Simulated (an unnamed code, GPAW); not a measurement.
Given: the input of a run of the unnamed code on HfCo.

File input.yaml:

```yaml
crystal:
  lattice:
    - [3.164, 0.0, 0.0]
    - [0.0, 3.164, 0.0]
    - [0.0, 0.0, 3.164]
  atoms:
    - { symbol: Hf, position: [0.5, 0.5, 0.5] }
    - { symbol: Co, position: [0.0, 0.0, 0.0], spin: 2.0 }
kpoints:
  mp_grid: { grid: [8, 8, 8] }
scf:
  occupations: { method: gaussian, width: 0.1 }
hamiltonian:
  xc: pbesol
  pseudopotentials: { kind: all_electron, lapw: { basis_error: 0.001 } }
magnetization:
  spin_polarized: true
output:
  forces: true
  stress: true
  eigenvalues: true
```

Potentials or basis: all-electron LAPW, scalar-relativistic.

Command:

```console
$ dft run input.yaml --threads 2 --pin off --max-ram 6144MiB --backend cpu --events-out ev --progress --plain --runs-dir out
```

Problem. Set up the same calculation for GPAW 26.7.0 (ASE script). Potentials or basis there: PAW data sets generated for this functional, cutoff 600 eV.

Solution. As run (cutoffs and basis follow the program's own potentials, and thresholds, step limits or extra output files can differ):

File run.py:

```python
from ase.dft.bandgap import bandgap
from ase.io import read, write
from ase.units import GPa
from gpaw import GPAW, PW, setup_paths

setup_paths.insert(0, '.')

atoms = read('HfCo.xyz')
atoms.set_initial_magnetic_moments([0.0, 2.0])

calc = GPAW(mode=PW(600),
            xc='PBEsol',
            kpts={'size': (8, 8, 8), 'gamma': True},
            occupations={'name': 'methfessel-paxton', 'order': 0, 'width': 0.1},
            nbands=23,
            convergence={'density': 1e-05, 'energy': 1e-05},
            maxiter=150,
            txt='gpaw.txt')
atoms.calc = calc
energy = atoms.get_potential_energy()
forces = atoms.get_forces()
stress = atoms.get_stress()
calc.write('gs.gpw')
write('result.traj', atoms)
print(f'Energy: {energy:.6f} eV')
print('Forces (eV/A):')
print(forces.round(4))
print('Stress (GPa):', (stress / GPa).round(3))
print('Moments:', calc.get_magnetic_moments().round(3))
print('Fermi level:', round(calc.get_fermi_level(), 4), 'eV')
print(f'Gap: {bandgap(calc)[0]:.4f} eV, direct: {bandgap(calc, direct=True)[0]:.4f} eV')
```

File HfCo.xyz:

```xyz
2
Lattice="3.1640000000 0.0000000000 0.0000000000 0.0000000000 3.1640000000 0.0000000000 0.0000000000 0.0000000000 3.1640000000" Properties=species:S:1:pos:R:3 pbc="T T T"
Hf     1.5820000000      1.5820000000      1.5820000000
Co     0.0000000000      0.0000000000      0.0000000000
```

Potentials or basis: PAW data sets generated in the run's folder for this functional, pw.

Command:

```console
$ gpaw-setup -f PBEsol Co Hf
$ OMP_NUM_THREADS=1 python run.py
```

Both were run:

|  | unnamed code | GPAW |
| --- | --- | --- |
| Pressure | -6.0 GPa | -5.9 GPa |
| Net moment | 0.90 μB per cell | 0.89 μB per cell |

Where the unnamed code's input types no cutoff or centring, it takes its own default and a Γ-centred mesh.

The magnetic state is the one that the start led to; the real crystal's order can differ.

Pressure is positive in compression.

Wall times with 2 atoms in the input: PBEsol single point in the unnamed code, 18 s on 2 threads, ran on Arm Neoverse V2. Time covers all that its run computed. The hosts were shared with other jobs. The unnamed code was a development build.
